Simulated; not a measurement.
Ba3MgNb2O9: gradients before and after relaxing the atoms

Start: an entry of the Crystallography Open Database (COD), taken as it stands.

Space group P-3m1 (No. 164); a = 5.7754, c = 7.0876 Å, γ = 120.00°.

| site | Wyckoff | site symmetry | x | y | z |
| --- | --- | --- | --- | --- | --- |
| Ba1 | 2d | 3m. | 0.3333 | 0.6667 | 0.6681 |
| Ba3 | 1a | -3m. | 0.0000 | 0.0000 | 0.0000 |
| Mg | 1b | -3m. | 0.0000 | 0.0000 | 0.5000 |
| Nb | 2d | 3m. | 0.3333 | 0.6667 | 0.1792 |
| O7 | 3e | .2/m. | 0.5000 | 0.0000 | 0.0000 |
| O10 | 6i | .m. | 0.1706 | 0.3412 | 0.3257 |

One atom of each set is listed.

The numbers come from a DFT calculation (PBE, plane waves and PAW, scalar-relativistic, 420 eV cutoff, Γ-centred 5×5×3 k-points, Fermi–Dirac smearing 0.02 eV).

The largest force at the start is 0.11 eV/Å. Relaxing the ions at fixed cell moves them by 0.011 Å at most (atom 2, Ba) and 0.006 Å rms.

| site | moved (Å) | first shell before | first shell after | V_zz before (10²¹ V/m²) | η before |
| --- | --- | --- | --- | --- | --- |
| Ba1 | 0.011 | 12 O at 2.88–2.92 Å | 12 O at 2.89–2.91 Å | 0.46 | 0.00 |
| Ba3 | 0.000 | 12 O at 2.87–2.89 Å | 12 O at 2.88–2.89 Å | -0.55 | 0.00 |
| Mg | 0.000 | 6 O at 2.11 Å | 6 O at 2.11 Å | -0.14 | 0.00 |
| Nb | 0.002 | 6 O at 1.93–2.10 Å | 6 O at 1.93–2.09 Å | 1.19 | 0.00 |
| O7 | 0.000 | 2 Nb at 2.10 Å, angle 180° | 2 Nb at 2.09 Å, angle 180° | 1.71 | 0.04 |
| O10 | 0.006 | 1 Nb at 1.93 Å, 1 Mg at 2.11 Å, angle 177° | 1 Nb at 1.93 Å, 1 Mg at 2.11 Å, angle 177° | -0.56 | 0.66 |

Question: How do the gradients change?

Answer: 

| site | V_zz after | η after | change of V_zz |
| --- | --- | --- | --- |
| Ba1 | 0.25 | 0.00 | -0.21 |
| Ba3 | -0.17 | 0.00 | +0.38 |
| Mg | -0.11 | 0.00 | +0.03 |
| Nb | 0.96 | 0.00 | -0.23 |
| O7 | 1.63 | 0.02 | -0.08 |
| O10 | -0.53 | 0.68 | +0.03 |

The largest change of V_zz is on Ba3, from -0.55 to -0.17. In per cent, |V_zz| changes by -68 on Ba, -19 on Nb, -5 to -4 on O (all sites that start above 0.5).

Without spin–orbit coupling (the program notes it for Ba and Nb) the gradients can shift by some per cent, and by up to a factor of two, as the program warns.

Timing: of two timed runs behind this (inputs of 15 atoms), the shorter took 10 s of wall time and the longer 29 s, on one thread of Intel Xeon 6975P-C (Granite Rapids). Launch command: `dft run input.yaml --threads 1 --pin off --max-ram 2560MiB --backend cpu --events-out ev --progress --plain --runs-dir out`. The hosts were shared, and the program was a development build.
